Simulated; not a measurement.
Crystal: ScCuO2.

```
Cu Sc O
1.0
     1.60775    0.92823    5.69633
    -1.60775    0.92823    5.69633
     0.00000   -1.85647    5.69633
Cu Sc O
1 1 2
Direct
  0.00000 0.00000 0.00000
  0.50000 0.50000 0.50000
  0.89480 0.89480 0.89480
  0.10520 0.10520 0.10520
```

| Quantity | Value |
| --- | --- |
| Program | unnamed code |
| Task | relaxation of cell and atoms |
| Functional | LDA |
| Potentials or basis | built-in PAW |
| Cutoff | 420 eV (not typed: the program's choice for these potentials) |
| k mesh | 7 × 7 × 7 |
| Occupations | fermi-dirac, width 0.05 eV |
| Spin | no spin polarisation |

At the start: volume 12.75 Å³/atom.

Problem. How do energy, volume and symmetry change on relaxing?

Solution. It ends after 8 steps and the volume is 12.13 Å³/atom (-4.9 %); space group R-3m (No. 166, to 0.05 Å).

Step by step:
| step | energy change (eV) | largest force (eV/Å) | volume (Å³) |
| --- | --- | --- | --- |
| 1 | 0.0000 | 0.6601 | 51.01 |
| 2 | -0.0859 | 0.0202 | 49.05 |
| 3 | -0.0898 | 0.0261 | 48.56 |
| 4 | -0.0897 | 0.0119 | 48.61 |
| 5 | -0.0897 | 0.0001 | 48.61 |
| 6 | -0.0819 | 0.0010 | 48.61 |
| 7 | -0.0822 | 0.0016 | 48.53 |
| 8 | -0.0818 | 0.0016 | 48.53 |

Final structure:
```
Cu Sc O
1.0
     1.58367    0.91433    5.58589
    -1.58367    0.91433    5.58589
     0.00000   -1.82867    5.58589
Cu Sc O
1 1 2
Direct
  0.00000 0.00000 0.00000
  0.50000 0.50000 0.50000
  0.89329 0.89329 0.89329
  0.10671 0.10671 0.10671
```

Caveat: the plane-wave basis is chosen anew once the cell has moved, so the energies of steps on either side of that aren't comparable; the pressure holds a Pulay correction of +0.7 GPa for the finite cutoff; the PAW data sets come from PBE, with cores solved anew for the run's functional, which leaves a small shift of forces and pressure.

Timing: the LDA cell relaxation behind this (4 atoms in its input) took 11 s (wall time) on 2 threads of Arm Neoverse V2, with a peak memory of 0.38 GiB. Launch command: `dft run input.yaml --threads 2 --pin off --max-ram 5632MiB --backend cpu --events-out ev --progress --plain --runs-dir out`. The host was shared with other jobs. The program was a development build.
